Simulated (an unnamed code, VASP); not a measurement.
## SnSe: VASP beside the unnamed code

The input INCAR:

```
SYSTEM = SnSe
PREC = Accurate
ENCUT = 520
EDIFF = 1E-6
ISMEAR = 0
SIGMA = 0.02
LREAL = .False.
LASPH = .True.
NELM = 100
ALGO = Normal
ISIF = 2
LWAVE = .False.
LCHARG = .True.
GGA = PE
LELF = .True.
LVHAR = .True.
NBANDS = 28
```

Contents of KPOINTS:

```
regular mesh
0
Gamma
  6 6 4
  0 0 0
```

Contents of POSCAR:

```
SnSe
1.0
    4.2559729263      0.0000000000     -0.0428532742
    0.0000000000      4.2131196521      0.0000000000
   -0.1099069213      0.0000000000     10.8049494330
Sn Se
2 2
Direct
    0.5070164340     -0.0191219140      0.3933871960
   -0.0070164340      0.4808780860      0.6066128040
    0.4678503427      0.0191219140      0.6336845855
    0.0321496573      0.5191219140      0.3663154145
```

Input for the unnamed code:

```yaml
crystal:
  lattice:
    - [4.2559729263, 0.0, -0.0428532742]
    - [0.0, 4.2131196521, 0.0]
    - [-0.1099069213, 0.0, 10.804949433]
  atoms:
    - { symbol: Sn, position: [0.507016434, -0.019121914, 0.393387196] }
    - { symbol: Sn, position: [-0.007016434, 0.480878086, 0.606612804] }
    - { symbol: Se, position: [0.4678503427, 0.019121914, 0.6336845855] }
    - { symbol: Se, position: [0.0321496573, 0.519121914, 0.3663154145] }
basis:
  ecutwfc: 420
kpoints:
  mp_grid: { grid: [6, 6, 4] }
hamiltonian:
  xc: pbe
scf:
  occupations: { method: gaussian, width: 0.02 }
output:
  forces: true
  stress: true
  eigenvalues: true
```

Alike in both runs: task single point; functional PBE; k mesh 6 × 6 × 4; occupations gaussian, width 0.02 eV; no spin polarisation.

|  | VASP | unnamed code |
| --- | --- | --- |
| version | VASP 6.6.1 | unnamed code |
| potentials or method | VASP PAW PBE potentials, release 64 (Sn_d, Se) | scalar-relativistic, plane waves, PAW |
| plane-wave cutoff (eV) | 520 | 420 |
| valence electrons in the cell | 40 | 60 |

|  | VASP | unnamed code | unnamed code less VASP |
| --- | --- | --- | --- |
| gap on the k mesh at the Fermi level (eV) | 1.00 | 1.01 | +0.005 |
| least direct gap on the mesh (eV) | 1.15 | 1.14 | -0.003 |
| rms of the force components (eV/Å) | 0.545 | 0.535 | -0.0099 |

Atom by atom the forces differ by 0.011 eV/Å (rms over components). The two sets of potentials don't hold the same shells in valence.

Caveats: spin-orbit coupling is left out, which moves the levels of the heavy elements.

Time and hardware:

|  | VASP | unnamed code |
| --- | --- | --- |
| wall time | not given | 21 s |
| run on | 1 core | 1 thread |
| processor | AMD EPYC 9R45 (Zen 5) | not recorded |
| launch command | `mpirun -np 1 vasp_std > vasp.out` | `dft run input.yaml --threads 1 --pin off --max-ram 1331MiB --backend cpu --events-out ev --progress --plain --runs-dir out` |

Each time is that of a single run on a shared host, so it is rough. A run may also have computed things that aren't shown. The unnamed code was a development build. These times show the scale of the cost.
